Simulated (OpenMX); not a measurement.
# SiO2 under changes of volume

One of the cells (15.074 Å³/atom); the others are scaled copies at fixed shape and fractional positions:

```
Si O
1.0
     8.27706    0.00000    0.00000
     0.00000    4.40434    2.48102
     0.00000   -4.40434    2.48102
Si O
4 8
Direct
  0.06267 0.65976 0.33133
  0.56267 0.33133 0.65976
  0.43733 0.65976 0.33133
  0.93733 0.33133 0.65976
  0.95668 0.96807 0.53467
  0.50000 0.39658 0.39658
  0.04332 0.53467 0.96807
  0.75000 0.42639 0.73877
  0.45668 0.53467 0.96807
  0.25000 0.73877 0.42639
  0.54332 0.96807 0.53467
  0.00000 0.39658 0.39658
```

The cell comes from a database or a generator and needn't be the stable form of this composition.

| Property | Result |
| --- | --- |
| Program | OpenMX 3.8.5 |
| Functional | LDA |
| Potentials or basis | OpenMX 2013 LDA set, Si7.0-s2p2d1, O6.0-s2p2d1, fixed grid of 100 × 54 × 54 points |
| k mesh | 5 × 7 × 7 |
| Occupations | fermi-dirac, width 0.05 eV |
| Spin | no spin polarisation |

| volume (Å³/atom) | energy over the lowest point (meV/atom) | gap on the mesh (eV) | largest force (eV/Å) |
| --- | --- | --- | --- |
| 14.170 | ? | ? | ? |
| 14.471 | 22.07 | 6.45 | 0.877 |
| 14.773 | 8.00 | 6.33 | 0.629 |
| 15.074 | 0.86 | 6.20 | 0.400 |
| 15.376 | 0.00 | 6.06 | 0.184 |
| 15.677 | 4.83 | 5.92 | 0.110 |
| 15.979 | 14.80 | 5.77 | 0.301 |

Q: What does the run at 14.170 Å³/atom give?

A: Energy over the lowest point 43.82 meV/atom; gap on the mesh 6.57 eV; largest force 1.151 eV/Å.

Worked out: A Birch-Murnaghan fit of order 3 (a polynomial in V^(-2/3)) to the other rows has its minimum at 15.27 Å³/atom with B0 = V·E''(V) = 158 GPa and B' = 4.0 at fixed shape and positions, which overstates the stiffness. It gives 43.75 meV/atom at 14.170 Å³/atom, against the run's 43.82. A parabola through the other rows of the gap, of slope -5.16 eV per unit of ln V (its deformation potential) there, extrapolates to 6.56 eV, against the run's 6.57.

Energies are extrapolated to zero smearing.

Caveats: an odd mesh through Γ misses points on the zone boundary, where band edges often lie; the basis of atomic orbitals isn't converged, which shifts pressures, moduli and gaps; forces of over 1 eV/Å show positions far from the minimum, so gaps and moduli don't describe the material at rest (some runs).

Cost: 7 timed runs behind this (LDA single point; inputs of 12 atoms) took 4.6 to 5.4 min of wall time each (median 5 min), on one thread of Arm Neoverse V2. Launch command: `openmx SiO2.dat -nt 1 > SiO2.std`. The hosts were shared with other jobs, which can slow a run.
